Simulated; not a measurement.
Input and command of a calculation (plane waves; scalar-relativistic PAW potentials unless the input names others):

```yaml
crystal:
  lattice:
    - [2.8297151295, 0.0, 0.0]
    - [-1.4148575648, 2.4506051876, 0.0]
    - [0.0, 0.0, 24.241810913]
  atoms:
    - { symbol: Ag, position: [0.6666666667, 0.3333333333, 0.3108783182] }
    - { symbol: Ag, position: [0.3333333333, 0.6666666667, 0.40570691] }
    - { symbol: Ag, position: [0.0, 0.0, 0.5000000004] }
    - { symbol: Ag, position: [0.6666666667, 0.3333333333, 0.5942930908] }
    - { symbol: Ag, position: [0.3333333333, 0.6666666667, 0.6891216807] }
basis:
  ecutwfc: 420
  ecutrho_ratio: 2
kpoints:
  mp_grid: { grid: [12, 12, 1] }
hamiltonian:
  xc: lda
scf:
  occupations: { method: gaussian, width: 0.1 }
  max_iter: 50
output:
  forces: true
  eigenvalues: true
efield:
  axis: 3
  dipole_correction: true
  ramp_width: 0.04
```

```bash
dft run input.yaml --threads 4 --pin off --max-ram 8192MiB --backend cpu --events-out ev --progress --plain --runs-dir out
```

Abridged log:
```
Warning: basis.ecutrho_ratio = 2 (ecutrho = 840 eV) is below the records' recommended 1680 eV
settings of this run that can trade accuracy for cost: basis.ecutrho_ratio < 4. Do not mix this run's numbers with those of runs without the same settings; the input reference describes each key
Pseudopotentials: kind: paw
Pseudopotential: Ag, paw, valence charge 19, recommended cutoff 420 eV (normal)
Functional definition: SPW92
Crystal: 5 atoms, lattice volume = 168.105 Å³
Basis set: ecut = 420 eV, 3309 PW (Γ)
Bands: 57, of which v1, the nominal top of the filled ones, is band 48 counted from 1 (47 counted from 0)
Symmetry: 6 space group operations
k-points: 19 of 144 (time reversal used)
Initial density: superposition of atomic densities (neutral atoms: chi_scale 0, normalization atom), corrected by the library's trained network
Initial wavefunctions: pseudopotential atomic-orbital guess
Functional: x = slater, c = lda
SCF iter   1: F=—  HF=-37289.757994 eV  |F-HF|=—  |Δ(HF+E_count)|=         —  Δρ=9.48e-3  dr2=1.86e-1  ethr=1.77e-3  p= 0.000 e·Å  D=-1.86e-10 V/Å  ΔV_dip=0.00 eV  dr2_dipole=9.36e-8  V_vac-E_F(+/−)=4.87/4.87 eV  ⟨swp⟩=7.8  Hψ=4448  notcnv=0  defer=26
efield: sawtooth ramp at fractional position 0.9800 (placed from the atoms, in the widest stretch of the axis that holds none; the zero of the levels goes with the place), width 0.0400; the density the first Hamiltonian is built on has a dipole p =  0.000 e·Å; the dipole correction subtracts the counter field D = -1.86e-10 V/Å, which shifts the + side's vacuum level by +0.00 eV against the − side's; the planar-averaged density in the ramp window peaks in size at 1.5e-5 e/Å³
SCF iter   2: F=—  HF=-37289.811648 eV  |F-HF|=—  |Δ(HF+E_count)|=   5.37e-2  Δρ=1.49e-2  dr2=3.03e-1  ethr=1.96e-4  p= 0.000 e·Å  D=-5.49e-7 V/Å  ΔV_dip=0.00 eV  dr2_dipole=1.61e-7  V_vac-E_F(+/−)=4.95/4.95 eV  ⟨swp⟩=2.2  Hψ=2281  notcnv=0  defer=58
SCF iter   3: F=—  HF=-37289.728546 eV  |F-HF|=—  |Δ(HF+E_count)|=   8.31e-2  Δρ=4.45e-3  dr2=2.60e-2  ethr=1.96e-4  p= 0.000 e·Å  D=-1.16e-6 V/Å  ΔV_dip=0.00 eV  dr2_dipole=5.20e-8  V_vac-E_F(+/−)=4.91/4.91 eV  ⟨swp⟩=2.1  Hψ=1692  notcnv=0  defer=58
SCF iter   4: F=—  HF=-37289.719896 eV  |F-HF|=—  |Δ(HF+E_count)|=   8.65e-3  Δρ=5.75e-4  dr2=5.98e-4  ethr=2.74e-5  p= 0.000 e·Å  D=-1.92e-6 V/Å  ΔV_dip=0.00 eV  dr2_dipole=4.07e-10  V_vac-E_F(+/−)=4.88/4.88 eV  ⟨swp⟩=2.8  Hψ=2278  notcnv=0  defer=58
SCF iter   5: F=—  HF=-37289.719747 eV  |F-HF|=—  |Δ(HF+E_count)|=   1.49e-4  Δρ=1.84e-4  dr2=8.05e-5  ethr=6.29e-7  p= 0.000 e·Å  D=-9.73e-7 V/Å  ΔV_dip=0.00 eV  dr2_dipole=1.82e-10  V_vac-E_F(+/−)=4.87/4.87 eV  ⟨swp⟩=2.2  Hψ=1637  notcnv=0  defer=58
SCF iter   6: F=—  HF=-37289.719742 eV  |F-HF|=—  |Δ(HF+E_count)|=   5.24e-6  Δρ=7.77e-5  dr2=8.44e-6  ethr=8.47e-8  p= 0.000 e·Å  D=-4.59e-7 V/Å  ΔV_dip=0.00 eV  dr2_dipole=1.71e-11  V_vac-E_F(+/−)=4.87/4.87 eV  ⟨swp⟩=2.1  Hψ=1792  notcnv=0  defer=58
SCF iter   7: F=—  HF=-37289.719740 eV  |F-HF|=—  |Δ(HF+E_count)|=   2.01e-6  Δρ=1.85e-5  dr2=6.33e-7  ethr=8.89e-9  p= 0.000 e·Å  D=-3.39e-7 V/Å  ΔV_dip=0.00 eV  dr2_dipole=2.44e-12  V_vac-E_F(+/−)=4.87/4.87 eV  ⟨swp⟩=2.6  Hψ=1994  notcnv=0  defer=58
SCF iter   8: F=-37289.719740 eV  HF=-37289.719740 eV  |F-HF|=2.59e-8  |Δ(HF+E_count)|=   1.20e-7  Δρ=3.55e-6  dr2=4.48e-8  ethr=1.05e-10  p= 0.000 e·Å  D=-1.90e-7 V/Å  ΔV_dip=0.00 eV  dr2_dipole=1.77e-12  V_vac-E_F(+/−)=4.87/4.87 eV  ⟨swp⟩=13.9  Hψ=5327  notcnv=0
SCF 1 converged in 8 iterations: F = -37289.719740 eV  dr2 = 4.48e-8
SCF converged after 8 iterations
Free energy (F): -37289.719740 eV
Harris-Foulkes:  -37289.719740 eV  (|F-HF|=2.59e-8)
Internal energy: -37289.710275 eV  (E = F + TS)
E sigma→0 (E₀):  -37289.715007 eV
Entropy (-TS):   -0.009464 eV (-1.893 meV/atom)
Fermi energy:    6.233992 eV
Dipole field:    D = 0.000002 V/Å  (p = 0.000002 e·Å, saw-weighted, corrected)
Work function:   Φ+ = 4.8661 eV   Φ− = 4.8662 eV
Levels:          The Fermi level and band energies are counted from a zero that moves with the ramp; work functions are not
--- Forces (eV/Å), atoms counted from 1 ---
  atom   1  Ag     0.00000000     0.00000000     0.00115047
  atom   2  Ag     0.00000000     0.00000000    -0.00286141
  atom   3  Ag     0.00000000     0.00000000     0.00000011
  atom   4  Ag     0.00000000     0.00000000     0.00286151
  atom   5  Ag     0.00000000     0.00000000    -0.00115078
settings of this run that can trade accuracy for cost: basis.ecutrho_ratio < 4. Do not mix this run's numbers with those of runs without the same settings; the input reference describes each key
```

One setting here is unusual or wrong in general: a density cutoff too low for products of the waves, which reach up to 4 times the waves' cutoff (basis.ecutrho_ratio: not typed → 2). For this cell it did little harm to the result: the run converged in 8 SCF iterations with an energy at zero smearing 0.33 meV/atom above the reference's, largest force 0.003 eV/Å, no gap on the mesh. A reference run on usual settings, whose relaxation ended at this geometry, converged, and the end of its own relaxation has largest force 0.003 eV/Å, no gap on the mesh.

Time: 3.1 s on 4 threads of Intel(R) Xeon(R) Platinum 8375C CPU @ 2.90GHz (Ice Lake) (shared host), peak memory 0.54 GiB.